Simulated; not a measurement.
## Settings compared: Rb$_{2}$PtCl$_{6}$

Launch command:

```bash
dft run input.yaml --threads 1 --pin off --max-ram 2560MiB --backend cpu --events-out ev --progress --plain --runs-dir out
```

input.yaml:

```yaml
crystal:
  lattice:
    - [0.0, 4.896212, 4.896212]
    - [4.896212, 0.0, 4.896212]
    - [4.896212, 4.896212, 0.0]
  atoms:
    - { symbol: Pt, position: [0.0, 0.0, 0.0] }
    - { symbol: Rb, position: [0.25, 0.25, 0.25] }
    - { symbol: Rb, position: [0.75, 0.75, 0.75] }
    - { symbol: Cl, position: [0.765, 0.235, 0.235] }
    - { symbol: Cl, position: [0.235, 0.765, 0.235] }
    - { symbol: Cl, position: [0.235, 0.765, 0.765] }
    - { symbol: Cl, position: [0.765, 0.235, 0.765] }
    - { symbol: Cl, position: [0.235, 0.235, 0.765] }
    - { symbol: Cl, position: [0.765, 0.765, 0.235] }
  symmetry: { tolerance: 0.0003 }
kpoints:
  mp_grid: { grid: [3, 3, 3], shift: [0, 0, 0] }
magnetization:
  spin_polarized: false
scf:
  occupations: { method: fermi_dirac }
hamiltonian:
  pseudopotentials: { kind: paw }
  xc: r2scan
basis:
  ecutwfc: 500
output:
  forces: true
  stress: true
  eigenvalues: true
  write_density: true
  write_potential: true
  elf: true
  volumetric_format: npy
```

Origin of the cell: a database entry, scaled a little.

The smearing width isn't typed, so it takes its default of 0.1 eV.

Output of this run (shortened):

```
SCF iter   1: F=—  HF=-25607.148700 eV  Δρ=5.20e-3  dr2=3.34e-2  dr2_τ=1.54e-1  defer=4
SCF iter   2: F=—  HF=-25607.226200 eV  Δρ=2.87e-3  dr2=8.59e-3  dr2_τ=1.27e-3  defer=10
SCF iter   3: F=—  HF=-25607.226405 eV  Δρ=1.25e-3  dr2=1.52e-3  dr2_τ=3.23e-4  defer=10
SCF iter   4: F=—  HF=-25607.226796 eV  Δρ=1.75e-4  dr2=6.91e-5  dr2_τ=1.21e-5  defer=10
SCF iter   5: F=—  HF=-25607.226693 eV  Δρ=3.46e-5  dr2=2.43e-6  dr2_τ=4.98e-7  defer=10
SCF iter   6: F=—  HF=-25607.226694 eV  Δρ=7.05e-6  dr2=1.68e-7  dr2_τ=1.36e-8  defer=10
SCF iter   7: F=-25607.226695 eV  HF=-25607.226695 eV  Δρ=2.12e-6  dr2=1.40e-8  dr2_τ=2.29e-9
SCF 1 converged in 7 iterations: F = -25607.226695 eV  dr2 = 1.40e-8
SCF converged after 7 iterations
Free energy (F): -25607.226695 eV
Harris-Foulkes:  -25607.226695 eV  (|F-HF|=2.88e-9)
Internal energy: -25607.226683 eV  (E = F + TS)
E sigma→0 (E₀):  -25607.226689 eV
Entropy (-TS):   -0.000012 eV (-0.001 meV/atom)
Fermi energy:    4.441542 eV
--- Per-component energies (eV) ---
  E_band       = -742.983301
  E_kinetic    = 1990.605266
  E_local      = -6354.926971  (includes V_loc(G=0)·N_el)
  E_nonlocal   = 714.894875
  E_hartree    = 2308.867734
  E_xc         = -1125.878265
  E_vxc        = -1448.976885  (∫ρ·V_xc dr)
  E_paw        = -18747.058533  (= ΣΔE_a)
  E_vpaw       = -342.200501  (= ΣTr[D̂ρ^β])
  E_aug_tail   = 0.000365  (compensation charges beyond the density's cutoff)
  E_vtau       = 79.880966  (kinetic-family band-sum trace: ∫τ·v_τ [+ j·A + Jᵃ·Aᵃ] dr)
  E_ewald      = -4392.387364
  E_core_change = -1.343790  (= ΣΔE_core)
  E_smearing   = -0.000012  (= −TS)
  Σ components = -25607.226695   (vs F -25607.226695, Δ=0.00e0)
--- Forces (eV/Å), atoms counted from 1 ---
  atom   1  Pt    -0.000000    -0.000000    -0.000000
[… 3 lines left out …]
  atom   5  Cl     0.000000     0.482157     0.000000
  atom   6  Cl    -0.482157     0.000000     0.000000
  atom   7  Cl    -0.000000    -0.482157     0.000000
  atom   8  Cl     0.000000     0.000000     0.482157
  atom   9  Cl     0.000000     0.000000    -0.482157
  max |Σ_I F_I| component: 2.67e-16 eV/Å
--- Stress (GPa, compression-positive) ---
        2.434636       0.000000      -0.000000
       -0.000000       2.434636       0.000000
       -0.000000       0.000000       2.434636
  P = ⅓ Tr σ = 2.4346 GPa (24.346 kbar)
```

The same input was run again with these changes:

1. `scf.mixing.preconditioner` default → kerker; `kpoints.mp_grid.grid` [3, 3, 3] → [4, 4, 4]; `kpoints.mp_grid.shift` [0, 0, 0] → [0.5, 0.5, 0.5]
2. `scf.algorithm` default → density_mixing
3. `crystal.symmetry` { tolerance: 0.0003 } → { detect: false }; `kpoints.mp_grid.grid` [3, 3, 3] → [2, 2, 2]; `hamiltonian.pseudopotentials` { kind: paw } → { kind: nc }
4. `hamiltonian.hubbard` default → { sites: [{ species: Pt, l: f, u_eff: 30.0 }] }; `scf.max_iter` default → 60

| run | end | SCF iterations | P (GPa) | max force component (eV/Å) | moment (μB) | ΔE(σ→0) (meV/atom) |
| --- | --- | --- | --- | --- | --- | --- |
| base | converged | 7 | 2.43 | 0.482 | – | 0 |
| 1 | converged | 8 | 2.43 | 0.483 | – | -0.07 |
| 2 | converged | 7 | 2.43 | 0.482 | – | 0.00 |
| 3 | converged | 9 | 2.74 | 0.543 | – | – |
| 4 | input refused | 0 | – | – | – | – |

Energies are compared only where functional, datasets, charge and starting cell are the same.

Not properties of the system: run 3 (too coarse or loose: `kpoints.mp_grid.grid` = [2, 2, 2]).

Caveats of the base run: no spin-orbit coupling, though heavy elements are present.

Run 1: the k mesh keeps only part of the crystal's symmetry.
Run 3: the cutoff lies below the datasets' advice.

The base run took 10 s on 1 thread of Arm Neoverse V2 (shared host), peak memory 1.1 GiB, from the program's own first density.
